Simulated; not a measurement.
# SrMn2As2 (P-3m1)

Computed with an electronic-structure code, DFT r2SCAN, scalar-relativistic, plane waves, PAW.

Plane waves to 500 eV, a k mesh through Γ of 12×12×6 on the computed 5-atom cell and Gaussian smearing (0.10 eV); collinear spin from starting moments 0 4.79 4.79 0 0 μB.

The structure is relaxed at this level of theory with its symmetry kept. Whether it is the stable form of this composition wasn't checked.

Symmetry: P-3m1, No. 164, trigonal system. The conventional cell has a = 4.354 Å, b = 4.354 Å, c = 7.358 Å, α = 90.00°, β = 90.00°, γ = 120.00°. Sr (site symmetry -3m) has 6 As at 3.19 Å as nearest neighbours. Mn (site symmetry 3m) is surrounded by 4 As at 2.63 to 2.65 Å. As (site symmetry 3m) is surrounded by 4 Mn at 2.63 to 2.65 Å.

```
Volume per atom                                                   : 163.0 bohr³
Formation energy from the elements' standard states (uncorrected) : -0.851 eV/atom
Generalised Kohn–Sham band gap                                    : none (metal)
Density of states at the Fermi level                              : 0.82 states/eV per cell
Löwdin character within 0.5 eV of the Fermi level                 : Mn 3d 62 %, As 4p 16 %, unprojected 21 %
Bader charges (e)                                                 : Sr (1 in the cell) 1.43, Mn (2 in the cell) 0.91, As (2 in the cell) -1.63
Total moment                                                      : 9.89 μB per cell
Site moments (μB; atoms counted from 1 over the whole cell)       : Sr (atom 1) 0.06, Mn (atom 2) 4.35, Mn (atom 3) 4.35
```

The state reached may not be the lowest one. The run saw a state lower than the one given here. Only parallel moments were tried here.

Only this magnetic start was tried.

Cost: 1 run of about 8.4 core-minutes, on Oxide Virtual Turin-like Processor (Zen 5) (shared hosts).